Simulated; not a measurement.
All numbers below come from DFT PBE, scalar-relativistic, plane waves, PAW. All cells share a 420 eV cutoff and Γ-centred k meshes spaced at most 0.3 Å⁻¹ (0.19 for metals, 2π included).

Temperature and zero-point effects are left out. Only the structures computed here compete, so a lower one can exist. For metals, differences of a few meV/atom aren't resolved. Spin–orbit coupling is left out. No run is spin-polarised.

4 distinct structures were compared, and only named types are asked about.

Problem. Which is lower for Sn2Ir, the fluorite or the cuprite structure, and by how much?

Solution. The fluorite structure, by 648 meV/atom. It takes 22.2 Å³/atom against 32.3.

Problem. Which is lower for Sn2Ir, the anatase or the cuprite structure, and by how much?

Solution. The anatase structure, by 421 meV/atom. It takes 28.7 Å³/atom against 32.3.

Problem. Which is lower for Sn2Ir, the fluorite or the anatase structure, and by how much?

Solution. The fluorite structure, by 227 meV/atom. It takes 22.2 Å³/atom against 28.7.

Time and hardware: 7 of the runs behind this (PBE cell relaxation) needed 8.3 s to 2.8 min of wall time each (median 40 s), on 1 to 4 threads of various Arm Neoverse and Intel Xeon processors. The hosts were shared, and the program was a development build.
